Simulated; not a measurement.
Rb3YP2O8 (P-3m1) by several functionals

All numbers come from an electronic-structure code. (Simulation; no magnetic order is allowed.)

Rb3YP2O8 (P-3m1) from a database of computed structures, relaxed with r2SCAN. The symmetry is P-3m1 (No. 164, trigonal); a = 5.701 Å, c = 8.087 Å in the conventional setting, 16.26 Å³ an atom. Rb has 7 O at 2.72–2.95 Å; Rb has 12 O at 3.30–3.36 Å; Y has 6 O at 2.24 Å; P has 4 O at 1.51–1.55 Å; O has 1 P at 1.51 Å and 4 Rb at 2.72–3.36 Å; O has 1 P at 1.55 Å and 1 Y at 2.24 Å and 3 Rb at 2.95–3.30 Å.

```
Rb Y P O
1.0
     5.70065    0.00000    0.00000
    -2.85033    4.93691    0.00000
     0.00000    0.00000    8.08692
Rb Y P O
3 1 2 8
Direct
  0.33333 0.66667 0.75048
  0.66667 0.33333 0.24952
  0.00000 0.00000 0.00000
  0.00000 0.00000 0.50000
  0.33333 0.66667 0.27344
  0.66667 0.33333 0.72656
  0.33333 0.66667 0.08626
  0.66667 0.33333 0.91374
  0.18570 0.81430 0.34001
  0.81430 0.18570 0.65999
  0.18570 0.37140 0.34001
  0.81430 0.62860 0.65999
  0.62860 0.81430 0.34001
  0.37140 0.18570 0.65999
```

Relaxed lattice by functional, symmetry kept:
```csv
functional,k mesh,a (Å),c (Å),volume (Å³/atom)
PBE,6×6×4,5.745,8.270,16.88
r2SCAN,6×6×4,5.701,8.087,16.26
```

Gaps on the r2SCAN cell, each the least over its mesh and the special points:
```csv
level,k mesh,gap (eV),kind,edges,least direct gap (eV)
PBE,6×6×4,4.87,indirect,A → Γ,5.02
PBE+SOC,6×6×4,4.86,indirect,A → Γ,5.01
r2SCAN,6×6×4,5.55,indirect,A → Γ,5.71
HSE06,6×6×2,6.53,indirect,A → Γ,6.69
PBE0,6×6×2,7.28,indirect,A → Γ,7.44
```
PBE: smearing of 0.02 eV; the others have fixed occupations.
Wave cutoffs: 420 eV, 500 eV (r2SCAN).

HSE06 gives an indirect gap of 6.53 eV, from A to Γ; the least direct gap is 6.69 eV at Γ. Spin-orbit coupling changes the PBE gap by -0.01 eV, to 4.86 eV.

r2SCAN covers 41 % of the step from PBE to HSE06. For gaps to 0.1 eV, spin-orbit coupling (up to 0.01 eV here) can be left out. All these functionals give a gap of the same kind, indirect.

Only the levels marked +SOC include spin-orbit coupling.

The meshes of the hybrids are coarse, so their gaps aren't converged to the digits shown.

Run times: 7 timed runs behind this (inputs of 14 atoms) needed 4.8 to 79 s of wall time each (median 10 s), on one NVIDIA H100 GPU, with 2 threads of AMD EPYC 7R13 (Zen 3). Among them: r2SCAN single point, 4.8 s; PBE band structure, 5.8 s; r2SCAN relaxation, 10 s; PBE relaxation, 14 s; HSE06 single point, 77 s; PBE0 single point, 79 s. This isn't a like-for-like benchmark. The hosts were shared, so the times are rough. The program was a development build.
